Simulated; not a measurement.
Varying the input for RbCl

All trials start from this input:

```yaml
crystal:
  lattice:
    - [3.93597051, 0.0, 0.0]
    - [0.0, 3.93597051, 0.0]
    - [0.0, 0.0, 3.93597051]
  atoms:
    - { symbol: Rb, position: [0.0, 0.0, 0.0] }
    - { symbol: Cl, position: [0.5, 0.5, 0.5] }
basis:
  ecutwfc: 420
kpoints:
  mp_grid: { grid: [4, 4, 4] }
hamiltonian:
  xc: pbe
scf:
  occupations: { method: gaussian, width: 0.1 }
output:
  forces: true
  stress: true
  eigenvalues: true
```

Command:

```bash
dft run input.yaml --threads 1 --pin off --max-ram 1331MiB --backend cpu --events-out ev --progress --plain --runs-dir out
```

The run converges in 7 SCF iterations on 10 irreducible k-points: pressure 0.94 GPa, gap on the sampled k-points 4.97 eV.

These settings were drawn at random to show what each does; none of the numbers is a converged property of the crystal. Each trial's input is given as a difference from the reference's; energies are extrapolated to zero smearing where there is one, and pressure is positive in compression. Charged cells sit in a uniform background, and their pressures hang on that convention.

Question: Trial 1:

```diff
 basis:
-  ecutwfc: 420
+  ecutwfc: "20 Ry"
 hamiltonian:
+  dispersion: none
 scf:
-  occupations: { method: gaussian, width: 0.1 }
+  occupations: { method: tetrahedron_uncorrected }
+  mixing: { algorithm: broyden, preconditioner: kerker }
+  initial_density: { chi_scale: 0, normalization: atom }
+  max_iter: 2
```

What does the program give?

Answer: It warns that the cutoff lies under the recommended one, 420 eV for these potentials. The run stops unconverged after 2 SCF iterations:

```text
Error: did not converge after 2 iterations: dr2 = 4.04e-1 (threshold 1.00e-7), under the density mixer `broyden`; raise `scf.max_iter`, which need not help a stalled SCF, or adjust the mixing (`scf.mixing`) or, under a smearing, its width (`scf.occupations.width`, in either direction: another width is another result) …
```

Next try, with these keys changed back:

```diff
 scf:
-  max_iter: 2
+  max_iter: 70
```

The run converges in 9 SCF iterations on 10 irreducible k-points: pressure 0.93 GPa, gap on the sampled k-points 4.97 eV. It warns that the printed bands weren't solved further after the SCF; that the cutoff lies under the recommended one, 420 eV for these potentials.

Question: Trial 2 (origin moved):

```diff
 crystal:
   atoms:
-    - { symbol: Rb, position: [0.0, 0.0, 0.0] }
-    - { symbol: Cl, position: [0.5, 0.5, 0.5] }
+    - { symbol: Rb, position: [0.802, 0.697, 0.284] }
+    - { symbol: Cl, position: [1.302, 1.197, 0.784] }
 basis:
-  ecutwfc: 420
+  ecutwfc: 500
 hamiltonian:
-  xc: pbe
+  xc: r2scan
 scf:
+  mixing: { beta: 0.052 }
+  max_iter: 65
```

How does this run end?

Answer: The run converges in 7 SCF iterations on 10 irreducible k-points: pressure -0.04 GPa, gap on the sampled k-points 5.75 eV.

Question: Trial 3:

```diff
 basis:
-  ecutwfc: 420
+  ecutwfc: "12 Ha"
 scf:
-  occupations: { method: gaussian, width: 0.1 }
+  occupations: { method: fixed }
+  max_iter: 100
```

What does the program give?

Answer: The run converges in 6 SCF iterations on 10 irreducible k-points: energy 1.74 meV per atom above the reference, pressure 0.94 GPa, gap on the sampled k-points 4.97 eV. It warns that the cutoff lies under the recommended one, 420 eV for these potentials.

Question: Trial 4:

```diff
 crystal:
   atoms:
-    - { symbol: Cl, position: [0.5, 0.5, 0.5] }
+    - { symbol: Cl, position: [0.5, 0.5, 0.5], spin: 5.0 }
+  symmetry: { detect: true }
 basis:
-  ecutwfc: 420
+  ecutwfc: 600
 kpoints:
-  mp_grid: { grid: [4, 4, 4] }
+  mp_grid: { kspacing: 0.89 }
 scf:
-  occupations: { method: gaussian, width: 0.1 }
+  occupations: { method: tetrahedron_uncorrected }
+  lower_state_search: "off"
+  convergence: { dr2_threshold: "1e-11 eV" }
 output:
+  populations: true
+magnetization:
+  spin_polarized: true
```

What does the program give?

Answer: The run converges in 15 SCF iterations on 4 irreducible k-points: energy 79.0 meV per atom above the reference, pressure 1.90 GPa, gap on the sampled k-points 4.90 eV, cell moment 0.00 μB. It warns that the printed bands weren't solved further after the SCF; that the starting moments were lost.

Question: Trial 5 (origin moved):

```diff
 crystal:
   atoms:
-    - { symbol: Rb, position: [0.0, 0.0, 0.0] }
-    - { symbol: Cl, position: [0.5, 0.5, 0.5] }
+    - { symbol: Rb, position: [0.739, 0.093, 0.557] }
+    - { symbol: Cl, position: [1.239, 0.593, 1.057] }
 basis:
+  ecutrho_ratio: 5
 kpoints:
-  mp_grid: { grid: [4, 4, 4] }
+  mp_grid: { grid: [2, 2, 2] }
 hamiltonian:
-  xc: pbe
+  xc: pbesol
 scf:
-  occupations: { method: gaussian, width: 0.1 }
+  occupations: { method: fixed }
+  max_iter: 30
+  convergence: { dr2_threshold: "1e-4 eV" }
```

What happens?

Answer: The run converges in 6 SCF iterations on 4 irreducible k-points: pressure 0.36 GPa, gap on the sampled k-points 4.70 eV. It warns that the SCF threshold is loose for the forces; that the SCF threshold is loose for the stress.

Question: Trial 6:

```diff
+total_charge: 1
 basis:
+  xc_grid: 3
 scf:
-  occupations: { method: gaussian, width: 0.1 }
+  occupations: { method: cold, width: 0.031 }
+  mixing: { beta: 0.17, preconditioner: none }
+  initial_density: { chi_scale: 0, normalization: atom }
+  max_iter: 86
```

What happens?

Answer: The run converges in 7 SCF iterations on 10 irreducible k-points: pressure 9.39 GPa (with the neutralising background of the charged cell), no gap.

Question: Trial 7:

```diff
 hamiltonian:
+  hubbard: { sites: [{ species: Cl, l: p, u_eff: 6.7 }] }
+  dispersion: d3bjatm
 scf:
-  occupations: { method: gaussian, width: 0.1 }
+  occupations: { method: tetrahedron }
```

How does this run end?

Answer: The run converges in 7 SCF iterations on 10 irreducible k-points: pressure 0.01 GPa, gap on the sampled k-points 7.83 eV. It warns that the printed bands weren't solved further after the SCF; that forces and stress under tetrahedra may miss the energy's slope. Under a U the state reached may not be the lowest.

Question: Trial 8 (volume scaled):

```diff
 crystal:
   lattice:
-    - [3.93597051, 0.0, 0.0]
-    - [0.0, 3.93597051, 0.0]
-    - [0.0, 0.0, 3.93597051]
+    - [4.1592258628, 0.0, 0.0]
+    - [0.0, 4.1592258628, 0.0]
+    - [0.0, 0.0, 4.1592258628]
   atoms:
-    - { symbol: Rb, position: [0.0, 0.0, 0.0] }
+    - { symbol: Rb, position: [0.0, 0.0, 0.0], spin: 0.1 }
 kpoints:
+  band_path: { path: [[0, 0, 0], [0.5, 0, 0], [0.5, 0.5, 0.5]], npoints: 8 }
 scf:
-  occupations: { method: gaussian, width: 0.1 }
+  occupations: { method: fixed }
+  lower_state_search: "off"
 output:
+  populations: true
+magnetization:
+  spin_polarized: true
```

How does this run end?

Answer: The program refuses the input:

```text
Error: inconsistent input (scf.occupations.method, magnetization): a σ = 0 step fill (method: fixed, or a smearing width below the step floor) with no hard lock on the total moment puts the same N_el/2 bands in each spin channel, which gives a total moment of zero, but the starting moments sum to +0.1000 μB …
```

Next try, with these keys changed back:

```diff
 scf:
-  occupations: { method: fixed }
+  occupations: { method: gaussian, width: 0.1 }
```

The run converges in 12 SCF iterations on 10 irreducible k-points: energy 15.2 meV per atom above the reference, pressure -1.43 GPa, gap on the sampled k-points 4.31 eV, cell moment 0.00 μB. It warns that the starting moments were lost.

Question: Trial 9:

```diff
+total_charge: -2
 basis:
-  ecutwfc: 420
+  ecutwfc: 280
 hamiltonian:
-  xc: pbe
+  xc: lda
 scf:
+  mixing: { beta: 0.24, ndim: 4 }
+  convergence: { dr2_threshold: "1e-7 eV" }
+  max_iter: 51
```

How does this run end?

Answer: The run converges in 8 SCF iterations on 10 irreducible k-points: pressure -6.68 GPa (with the neutralising background of the charged cell), no gap. It warns that the cutoff lies under the recommended one, 420 eV for these potentials; that the SCF threshold is loose for the stress.

Question: Trial 10 (volume scaled):

```diff
 crystal:
   lattice:
-    - [3.93597051, 0.0, 0.0]
-    - [0.0, 3.93597051, 0.0]
-    - [0.0, 0.0, 3.93597051]
+    - [4.0875007316, 0.0, 0.0]
+    - [0.0, 4.0875007316, 0.0]
+    - [0.0, 0.0, 4.0875007316]
+total_charge: -2
-basis:
-  ecutwfc: 420
+basis: {}
 kpoints:
-  mp_grid: { grid: [4, 4, 4] }
+  mp_grid: { grid: [2, 2, 2], shift: [0.5, 0.5, 0.5] }
 hamiltonian:
-  xc: pbe
+  xc: pw92
+  dispersion: none
 scf:
-  occupations: { method: gaussian, width: 0.1 }
+  occupations: { method: fermi_dirac, width: "300 K" }
 output:
+  dos: { projected: true }
+magnetization:
+  spin_polarized: true
```

How does this run end?

Answer: The run converges in 13 SCF iterations on 1 irreducible k-point: pressure 7.60 GPa (with the neutralising background of the charged cell), gap on the sampled k-points 1.07 eV, cell moment 0.00 μB. It warns that no starting moments were given.

Time and hardware: 12 of the runs behind this (inputs of 2 atoms; 1 unconverged or failed) lasted 1.6 to 8.7 s of wall time each (median 2.3 s), on one thread (processor not recorded). For example: PBEsol single point, 2 s; LDA single point (2 runs), 1.7 to 2.4 s each; PBE single point (6 runs), 1.6 to 6.7 s each; PBE+D3(BJ)+ATM+U single point, 3.2 s; r2SCAN single point, 8.7 s. Each time covers all that its run computed. The program was a development build.
